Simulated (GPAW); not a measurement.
**TePtSe: relaxation of cell and atoms with LDA**

Crystal: TePtSe.

```
Pt Te Se
1.0
     3.90767    0.00000    0.00000
    -1.95383    3.38414    0.00000
     0.00000    0.00000    5.34241
Pt Te Se
1 1 1
Direct
  0.33333 0.66667 0.99249
  0.00000 0.00000 0.25261
  0.66667 0.33333 0.75490
```

The cell comes from a database or a generator and needn't be the stable form of this composition.

```yaml
Program: GPAW 26.7.0
Task: relaxation of cell and atoms
Functional: LDA
Potentials_or_basis: the program's PAW data sets (release 1.2.1) made for this functional
Cutoff: 600 eV
Basis: pw
k_mesh: 8 × 8 × 5
Occupations: fermi-dirac, width 0.05 eV
Spin: no spin polarisation
Maxiter: 150
Optimizer: BFGS
Fmax: 0.02 eV/Å
Max_steps: 60
Convergence: density=1e-05 forces=0.0001
```

| Quantity | Value |
| --- | --- |
| Relaxed volume | 21.17 Å³/atom |
| Relaxed cell | a = 3.883 Å, b = 3.883 Å, c = 4.863 Å, α = 90.00°, β = 90.00°, γ = 120.00° |
| Space group after relaxing (to 0.05 Å) | P3m1 (No. 156) |
| Energy gained by relaxing | 39.3 meV/atom |
| Ionic steps | 13 |
| Pressure after relaxing | 0.1 GPa |
| Largest force after relaxing | 0.008 eV/Å |
| Band gap on the k mesh | none (metal or under the smearing width) |

Forces in eV/Å, atoms in the order of the input:
```
Pt   0.000  0.000 -0.002
Te   0.000  0.000  0.008
Se   0.000  0.000 -0.006
```

Step by step:
| step | energy change (eV) | largest force (eV/Å) | pressure (GPa) | volume (Å³) |
| --- | --- | --- | --- | --- |
| 1 | 0.0000 | 0.2632 | -5.13 | 70.65 |
| 2 | -0.0225 | 0.1034 | -3.90 | 69.89 |
| 3 | -0.0499 | 0.3719 | -0.18 | 67.73 |
| 4 | -0.0533 | 0.3432 | -0.18 | 67.58 |
| 5 | -0.0904 | 0.3719 | 0.80 | 63.91 |
| 6 | -0.0949 | 0.2961 | 0.15 | 64.25 |
| 7 | -0.1045 | 0.1862 | -0.60 | 64.29 |
| 8 | -0.1096 | 0.2084 | -0.44 | 63.94 |
| 9 | -0.1121 | 0.2025 | -0.02 | 63.64 |
| 10 | -0.1144 | 0.2051 | 0.36 | 63.40 |
| 11 | -0.1166 | 0.1336 | 0.51 | 63.30 |
| 12 | -0.1176 | 0.0420 | 0.29 | 63.39 |
| 13 | -0.1178 | 0.0085 | 0.07 | 63.50 |

Final structure:
```
Pt Te Se
1.0
     3.88326    0.00000    0.00000
    -1.94163    3.36300    0.00000
     0.00000    0.00000    4.86256
Pt Te Se
1 1 1
Direct
  0.33333 0.66667 0.99145
  0.00000 0.00000 0.27159
  0.66667 0.33333 0.73696
```

Levels at points of the mesh, in eV from the Fermi level:
```
           k point  band 11  band 12  band 13  band 14  band 15  band 16  band 17  band 18
(0.00, 0.00, 0.00)    -2.64    -0.85    -0.85     0.98     0.98     1.25     2.52     4.50
(0.50, 0.50, 0.00)    -3.73    -3.50    -3.33    -2.94     0.23     2.67     4.47     5.85
```

It took 8.4 min on 1 thread of Arm Neoverse V2, with other jobs on the host, peak memory 0.34 GiB.

Caveat: the real-space grid changes only in steps as the cell moves. The run has no spin-orbit coupling, so splittings on Pt, Te are missing.
